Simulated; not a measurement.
**LiFeAs: band structure with LDA**

Crystal: LiFeAs.

```
As Fe Li
1.0
    -1.50992    1.50992    4.00368
     1.50992   -1.50992    4.00368
     1.50992    1.50992   -4.00368
As Fe Li
1 1 1
Direct
  0.85862 0.85862 0.00000
  0.21249 0.21249 0.00000
  0.53459 0.53459 0.00000
```

Measurements of this composition are mostly on another form, of space group No. 129.

* Program: an electronic-structure code
* Task: band structure
* Functional: LDA
* Potentials or basis: built-in PAW
* Cutoff: 420 eV (not typed: the program's choice for these potentials)
* k mesh: 7 × 7 × 7
* Occupations: fermi-dirac, width 0.05 eV
* Spin: collinear spin, ferromagnetic start
* Starting moments: [0.0, 3.0, 0.0] μB
* Path: [["G", "X", "Y", "S", "G", "Z", "S1", "N", "P", "Y1", "Z"], ["X", "P"]]
* Points for each segment of the path: 14

```
Pressure               : -9.6 GPa
Largest force          : 0.516 eV/Å
Band gap on the k mesh : none (metal or under the smearing width)
Net moment             : 0.00 μB per cell
Absolute moment        : 0.00 μB per cell
```

Forces on the atoms (eV/Å):
```
As   0.000  0.000 -0.516
Fe   0.000  0.000  0.489
Li   0.000  0.000  0.027
```

Stress tensor (GPa, compression positive):
```
-9.55  0.00  0.00
 0.00 -9.55  0.00
 0.00  0.00 -9.65
```

Levels at the corners of the path, in eV from the Fermi level:
Spin up:
```csv
point,band 15,band 16,band 17,band 18,band 19,band 20
Γ,-1.40,-0.47,-0.38,1.33,3.20,3.20
X,-1.10,-0.59,-0.11,0.09,2.48,2.49
Y,-1.09,-0.67,-0.45,0.09,1.52,3.29
S,-1.56,-1.11,-0.46,0.12,4.10,4.38
Γ,-1.40,-0.47,-0.38,1.33,3.20,3.20
Z,-1.00,-1.00,-0.47,1.84,1.84,6.60
S1,-1.56,-1.11,-0.46,0.12,4.10,4.38
N,-1.74,-1.27,-0.47,0.24,2.85,4.64
P,-0.72,-0.72,-0.62,0.09,2.47,2.62
Y1,-1.09,-0.67,-0.45,0.09,1.52,3.29
Z,-1.00,-1.00,-0.47,1.84,1.84,6.60
X,-1.10,-0.59,-0.11,0.09,2.48,2.49
P,-0.72,-0.72,-0.62,0.09,2.47,2.62
```
Spin down:
| point | band 14 | band 15 | band 16 | band 17 | band 18 | band 19 | band 20 | band 21 |
| --- | --- | --- | --- | --- | --- | --- | --- | --- |
| Γ | -1.40 | -1.40 | -0.47 | -0.38 | 1.33 | 3.20 | 3.20 | 7.48 |
| X | -3.03 | -1.10 | -0.59 | -0.11 | 0.09 | 2.48 | 2.49 | 2.69 |
| Y | -3.13 | -1.09 | -0.67 | -0.45 | 0.09 | 1.52 | 3.29 | 4.02 |
| S | -1.71 | -1.56 | -1.11 | -0.46 | 0.12 | 4.10 | 4.38 | 6.14 |
| Γ | -1.40 | -1.40 | -0.47 | -0.38 | 1.33 | 3.20 | 3.20 | 7.48 |
| Z | -1.03 | -1.00 | -1.00 | -0.47 | 1.84 | 1.84 | 6.60 | 8.10 |
| S1 | -1.71 | -1.56 | -1.11 | -0.46 | 0.12 | 4.10 | 4.38 | 6.14 |
| N | -1.84 | -1.74 | -1.27 | -0.47 | 0.24 | 2.85 | 4.64 | 7.66 |
| P | -3.00 | -0.72 | -0.72 | -0.62 | 0.09 | 2.47 | 2.62 | 4.09 |
| Y1 | -3.13 | -1.09 | -0.67 | -0.45 | 0.09 | 1.52 | 3.29 | 4.02 |
| Z | -1.03 | -1.00 | -1.00 | -0.47 | 1.84 | 1.84 | 6.60 | 8.10 |
| X | -3.03 | -1.10 | -0.59 | -0.11 | 0.09 | 2.48 | 2.49 | 2.69 |
| P | -3.00 | -0.72 | -0.72 | -0.62 | 0.09 | 2.47 | 2.62 | 4.09 |

Run time: 15 s on 2 threads of AMD EPYC 7R43 64-Core Processor (Zen 3), on a shared host, peak memory 0.43 GiB.

Caveat: the k mesh is coarse (spacing up to 0.42 Å⁻¹), so the values aren't converged; the starting moments collapsed, and a magnetic state may lie lower; the PAW data sets come from PBE, with cores solved anew for the run's functional, which leaves a small shift of forces and pressure; the starting moments weren't kept.
